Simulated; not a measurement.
CrTe2: experiment and calculation

**Measured values to compare with.**

From “Room-temperature intrinsic ferromagnetism in epitaxial CrTe2 ultrathin films”, 2021, pmc:8093203, for a bulk crystal of CrTe2: lattice constant a 3.79 Å.

The results are compared with them further down.

Method: DFT PBEsol, scalar-relativistic, plane waves, PAW.

Cutoff 420 eV; k points 12×12×8 on the computed 3-atom cell (Γ-centred); Gaussian smearing, width 0.10 eV; collinear spin from starting moments 2.82 -0.14 -0.14 μB.

Relaxed structure, symmetry kept:

```xyz
3
Lattice="3.7484 0.0000 0.0000 -1.8742 3.2462 0.0000 0.0000 0.0000 5.9855" Properties=species:S:1:pos:R:3 pbc="T T T"
Cr    0.0000    0.0000    2.9928
Te    0.0000    2.1641    1.4524
Te    1.8742    1.0821    4.5332
```

| Quantity | Value |
| --- | --- |
| Space group | P-3m1 (No. 164) |
| Volume per atom | 24.28 Å³ |
| Formation energy from the elements' standard states (uncorrected) | -0.148 eV/atom |
| Kohn–Sham band gap | none (metal) |
| Density of states at the Fermi level | 1.49 states/eV per cell |
| Löwdin character within 0.5 eV of the Fermi level | Te 5p 51 %, Cr 3d 44 % |
| Bulk modulus | 42 GPa |
| Its pressure derivative | 7.9 |
| Bader charges (e) | Cr (1 in the cell) 0.75, Te (2 in the cell) -0.37 |
| Total moment | 2.38 μB per cell |
| Site moments (μB; atoms counted from 1 over the whole cell) | Cr (atom 1) 2.56, Te (atom 2) -0.12, Te (atom 3) -0.12 |

Spin-orbit coupling is left out, which matters for the bands of heavy elements.

Only this magnetic start was tried.

A measured lattice constant a of CrTe2 is 3.79 Å (quoted in the paper above); the calculated 3.748 Å misses it by -1.1 %. The measured value has few digits, which limits the comparison. The calculation is for 0 K without zero-point motion. The calculated magnetic order may not be the real one, and cell, gap and energy hang on it, so these differences aren't the functional's alone.

Cost: 8 of the runs behind this (inputs of 2 to 3 atoms) took 3.1 s to 3.2 min of wall time each (median 2.3 min), on 1 to 4 threads of Arm Neoverse V1 (where recorded). For example: PBEsol cell relaxation, 1.7 min on one thread; PBEsol fixed-volume relaxation (4 runs), 2.7 to 3.2 min each on one thread. Launch command of the longest: `dft run input.yaml --threads 1 --pin off --max-ram 2560MiB --backend cpu --events-out ev --progress --plain --runs-dir out`. The times give a sense of scale, and aren't a controlled comparison. Some hosts were shared, and the program was a development build.
